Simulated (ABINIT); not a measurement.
# AlIr (Pm-3m) in ABINIT: convergence with cutoff

Aim: find how far cutoff must go before the results for AlIr settle, at PBE. This setting moves, with any that are tied to it; all else stays.

All numbers are computed with ABINIT 10.8.3 (patched build); they aren't measurements. Logs are shortened: lines on timing, memory, paths and dates and some standing lists are left out, and cuts for length are marked. The log counts tension as positive stress, the text compression.

## Step 1: The crystal as given

The structure is cubic, space group Pm-3m (No. 221). Conventional cell: a = 2.995 Å, b = 2.995 Å, c = 2.995 Å, α = 90.00°, β = 90.00°, γ = 90.00°. Ir (site symmetry m-3m) has 8 Al at 2.59 Å as nearest neighbours. Around Al (site symmetry m-3m) lie 8 Ir at 2.59 Å.

The cell comes from a database or a generator and needn't be the stable form of this composition.

## Step 2: With cutoff 6.5 Ha

run.abi reads:

```
# Pseudopotentials
pp_dirpath "./"
pseudos "Ir.GGA_PBE-JTH.xml, Al.GGA_PBE-JTH.xml"

# Structure
acell 3*1.0
rprim
     5.6588885317     0.0000000000     0.0000000000
     0.0000000000     5.6588885317     0.0000000000
     0.0000000000     0.0000000000     5.6588885317
ntypat 2
znucl 77 13
natom 2
typat 1 2
xred
     0.5000000000     0.5000000000     0.5000000000
     0.0000000000     0.0000000000     0.0000000000

# Plane-wave basis
ecut 176.874011 eV
pawecutdg 47.6
pawxcdev 0

# k points
kptopt 1
ngkpt 9 9 9
nshiftk 1
shiftk 0.0 0.0 0.0

# Exchange and correlation
ixc 11

# Bands and occupations
nband 13
occopt 6
tsmear 0.05 eV

# SCF cycle
nstep 100
tolvrs 1.0e-9

# Output
iomode 3
prtwf 0
prtden 0
prteig 0
prtebands 0
enunit 2
```

Potentials or basis: JTH PAW PBE v2.0.

Command:

```
> abinit run.abi > log 2>&1
```

run.abo:

```text
.Version 10.8.3 of ABINIT
 Symmetries : space group Pm -3 m (#221); Bravais cP (primitive cubic)
================================================================================
 Values of the parameters that define the memory need of the present run
     intxc =       0    ionmov =       0      iscf =      17    lmnmax =      18
     lnmax =       6     mgfft =      15  mpssoang =       3    mqgrid =    3001
     natom =       2  nloc_mem =       2    nspden =       1   nspinor =       1
    nsppol =       1      nsym =      48    n1xccc =       1    ntypat =       2
    occopt =       6   xclevel =       2
       mpw =         150          nfft =        3375          nkpt =          35
 PAW method is used; the additional fine FFT grid is defined by:
   mgfftf=        36    nfftf =     46656
================================================================================
================================================================================

--------------------------------------------------------------------------------
------------- Echo of variables that govern the present computation ------------
--------------------------------------------------------------------------------
 -outvars: echo values of preprocessed input variables --------
            acell      1.0000000000E+00  1.0000000000E+00  1.0000000000E+00 Bohr
              amu      1.92220000E+02  2.69815390E+01
             ecut      6.50000001E+00 Hartree
           enunit           2
              ixc          11
         kptrlatt        9    0    0      0    9    0      0    0    9
          kptrlen      5.09299968E+01
            natom           2
            nband          13
            ngfft          15      15      15
          ngfftdg          36      36      36
             nkpt          35
            nstep         100
             nsym          48
           ntypat           2
           occopt           6
        pawecutdg      4.76000000E+01 Hartree
         pawxcdev           0
[... 185 lines left out ...]
hartree             :  1.43719167330860E+01
xc                  : -4.74805067516425E+00
Ewald energy        : -6.50394369298413E+01
psp_core            :  3.11946849771235E+00
local_psp           : -4.55643822042749E+01
PAW spherical_terms :  8.00695622583827E+00
internal            : -7.91829356174849E+01
'-kT*entropy'       :  2.38346617173418E-06
total_energy        : -7.91829332340188E+01
total_energy_eV     : -2.15467738032061E+03
...

--- !EnergyTermsDC
iteration_state     : {dtset: 1, }
comment             : '"Double-counting" decomposition of free energy'
band_energy         : -3.89612218935991E+00
Ewald energy        : -6.50394369298413E+01
psp_core            :  3.11946849771235E+00
xc_dc               : -1.35068560857087E+01
PAW spherical_terms :  1.40005966034622E-01
internal            : -7.91829407411629E+01
'-kT*entropy'       :  2.38346617173418E-06
total_energy_dc     : -7.91829383576967E+01
total_energy_dc_eV  : -2.15467751974299E+03
...

--- !EnergyTermsWithPAWCore
iteration_state     : {dtset: 1, }
comment             : 'Components of total free energy, including PAW core contributions'
Total energy        : -1.80707418416160E+04
Total energy DC     : -1.80707418467397E+04
Total energy (eV)   : -4.91729936003622E+05
Total energy DC (eV): -4.91729936143045E+05
...

 Cartesian components of stress tensor (hartree/bohr^3)
  sigma(1 1)=  8.24940244E-04  sigma(3 2)=  0.00000000E+00
  sigma(2 2)=  8.24940244E-04  sigma(3 1)=  0.00000000E+00
  sigma(3 3)=  8.24940244E-04  sigma(2 1)=  0.00000000E+00

-Cartesian components of stress tensor (GPa)         [Pressure= -2.4271E+01 GPa]
- sigma(1 1)=  2.42705799E+01  sigma(3 2)=  0.00000000E+00
- sigma(2 2)=  2.42705799E+01  sigma(3 1)=  0.00000000E+00
- sigma(3 3)=  2.42705799E+01  sigma(2 1)=  0.00000000E+00

== END DATASET(S) ==============================================================
================================================================================

 -outvars: echo values of variables after computation  --------
            acell      1.0000000000E+00  1.0000000000E+00  1.0000000000E+00 Bohr
           etotal     -7.9182938358E+01
            fcart     -0.0000000000E+00 -0.0000000000E+00 -0.0000000000E+00
                      -0.0000000000E+00 -0.0000000000E+00 -0.0000000000E+00
            rprim      5.6588885317E+00  0.0000000000E+00  0.0000000000E+00
                       0.0000000000E+00  5.6588885317E+00  0.0000000000E+00
                       0.0000000000E+00  0.0000000000E+00  5.6588885317E+00
           strten      8.2494024403E-04  8.2494024403E-04  8.2494024403E-04
                       0.0000000000E+00  0.0000000000E+00  0.0000000000E+00
           xangst      1.4972774240E+00  1.4972774240E+00  1.4972774240E+00
                       0.0000000000E+00  0.0000000000E+00  0.0000000000E+00
             xred      5.0000000000E-01  5.0000000000E-01  5.0000000000E-01
                       0.0000000000E+00  0.0000000000E+00  0.0000000000E+00
 Calculation completed.
```

Run time: 4.2 s. Hardware: 1 thread of Arm Neoverse V2, shared host; peak memory 0.09 GiB.

What came out:

```
Free energy                                           : -2154.6775 eV
Band gap on the k mesh                                : none (metal or under the smearing width)
Valence electrons inside the program's atomic spheres : Ir 13.72; Al 0.81
```

## Step 3: With cutoff 8 Ha

Edit run.abi of step 2 so:

```diff
@@ -19,3 +19,3 @@
 # Plane-wave basis
-ecut 176.874011 eV
+ecut 217.691090 eV
 pawecutdg 47.6
```

Potentials or basis: JTH PAW PBE v2.0.

Command:

```
> abinit run.abi > log 2>&1
```

Run time: 4.5 s. Hardware: 1 thread of Arm Neoverse V2, shared host; peak memory 0.09 GiB.

Results (log left out):

* Free energy: -2155.4198 eV
* Band gap on the k mesh: none (metal or under the smearing width)
* Valence electrons inside the program's atomic spheres: Ir 13.69; Al 0.81

## Step 4: With cutoff 9.5 Ha

Edit run.abi of step 3 so:

```diff
@@ -19,3 +19,3 @@
 # Plane-wave basis
-ecut 217.691090 eV
+ecut 258.508169 eV
 pawecutdg 47.6
```

Command:

```
> abinit run.abi > log 2>&1
```

Run time: 5.1 s. Hardware: 1 thread of Arm Neoverse V2, shared host; peak memory 0.09 GiB.

It converged, with:

```
Free energy                                           : -2155.5691 eV
Band gap on the k mesh                                : none (metal or under the smearing width)
Valence electrons inside the program's atomic spheres : Ir 13.69; Al 0.81
```

## Step 5: With cutoff 11 Ha

Edit run.abi of step 4 so:

```diff
@@ -19,3 +19,3 @@
 # Plane-wave basis
-ecut 258.508169 eV
+ecut 299.325249 eV
 pawecutdg 47.6
```

Command:

```
> abinit run.abi > log 2>&1
```

Wall time 6.3 s (1 thread of Arm Neoverse V2, shared host); peak memory 0.09 GiB.

The run converged. Its results:

```
Free energy                                           : -2155.6318 eV
Band gap on the k mesh                                : none (metal or under the smearing width)
Valence electrons inside the program's atomic spheres : Ir 13.69; Al 0.81
```

## Step 6: With cutoff 13.5 Ha

Edit run.abi of step 5 so:

```diff
@@ -19,3 +19,3 @@
 # Plane-wave basis
-ecut 299.325249 eV
+ecut 367.353714 eV
 pawecutdg 47.6
```

Potentials or basis: JTH PAW PBE v2.0.

Command:

```
> abinit run.abi > log 2>&1
```

Wall time 6.8 s (1 thread of Arm Neoverse V2, shared host); peak memory 0.09 GiB.

Results (log left out):

```
Free energy                                           : -2155.6878 eV
Pressure                                              : 4.4 GPa
Band gap on the k mesh                                : none (metal or under the smearing width)
Valence electrons inside the program's atomic spheres : Ir 13.69; Al 0.81
```

## Step 7: With cutoff 16 Ha

Edit run.abi of step 6 so:

```diff
@@ -19,3 +19,3 @@
 # Plane-wave basis
-ecut 367.353714 eV
+ecut 435.382180 eV
 pawecutdg 47.6
```

Command:

```
> abinit run.abi > log 2>&1
```

It took 9.1 s on 1 thread of Arm Neoverse V2, shared host; peak memory 0.1 GiB.

The run converged. Its results:

```yaml
Free_energy: -2155.6987 eV
Pressure: 4.6 GPa
Band_gap_on_the_k_mesh: none (metal or under the smearing width)
Valence_electrons_inside_the_program's_atomic_spheres: Ir 13.69; Al 0.81
```

## Step 8: With cutoff 18.5 Ha

Edit run.abi of step 7 so:

```diff
@@ -19,3 +19,3 @@
 # Plane-wave basis
-ecut 435.382180 eV
+ecut 503.410646 eV
 pawecutdg 47.6
```

Command:

```
> abinit run.abi > log 2>&1
```

Wall time 9.6 s (1 thread of Arm Neoverse V2, shared host); peak memory 0.1 GiB.

It converged, with:

- Free energy: -2155.7044 eV
- Pressure: 4.6 GPa
- Band gap on the k mesh: none (metal or under the smearing width)
- Valence electrons inside the program's atomic spheres: Ir 13.68; Al 0.81

## Step 9: With cutoff 21.5 Ha

Edit run.abi of step 8 so:

```diff
@@ -19,3 +19,3 @@
 # Plane-wave basis
-ecut 503.410646 eV
+ecut 585.044804 eV
 pawecutdg 47.6
```

Potentials or basis: JTH PAW PBE v2.0.

Command:

```
> abinit run.abi > log 2>&1
```

Run time: 10 s. Hardware: 1 thread of Arm Neoverse V2, shared host; peak memory 0.1 GiB.

It converged, with:

| Property | Result |
| --- | --- |
| Free energy | -2155.7083 eV |
| Pressure | 4.6 GPa |
| Band gap on the k mesh | none (metal or under the smearing width) |
| Valence electrons inside the program's atomic spheres | Ir 13.68; Al 0.81 |

## Step 10: With cutoff 25.5 Ha

Edit run.abi of step 9 so:

```diff
@@ -19,3 +19,3 @@
 # Plane-wave basis
-ecut 585.044804 eV
+ecut 693.890349 eV
 pawecutdg 47.6
```

Command:

```
> abinit run.abi > log 2>&1
```

Run time: 13 s. Hardware: 1 thread of Arm Neoverse V2, shared host; peak memory 0.11 GiB.

The run converged. Its results:

```yaml
Free_energy: -2155.7096 eV
Pressure: 4.7 GPa
Band_gap_on_the_k_mesh: none (metal or under the smearing width)
Valence_electrons_inside_the_program's_atomic_spheres: Ir 13.68; Al 0.81
```

## Step 11: Summary

| cutoff | energy less the tightest run (meV/atom) | SCF cycles | CPU time (s) | peak memory (GiB) |
| --- | --- | --- | --- | --- |
| 6.5 Ha | 516.03 | 10 | 4.2 | 0.09 |
| 8 Ha | 144.89 | 10 | 4.5 | 0.09 |
| 9.5 Ha | 70.22 | 11 | 5.1 | 0.09 |
| 11 Ha | 38.91 | 12 | 6.3 | 0.09 |
| 13.5 Ha | 10.91 | 11 | 6.8 | 0.09 |
| 16 Ha | 5.44 | 11 | 9.1 | 0.1 |
| 18.5 Ha | 2.60 | 11 | 9.6 | 0.1 |
| 21.5 Ha | 0.64 | 11 | 10 | 0.1 |
| 25.5 Ha | 0.00 | 11 | 13 | 0.11 |

Against the tightest run, the energy stays within 1 meV/atom from 21.5 Ha on. The tightest run that finished is the yardstick and may itself not be fully converged.
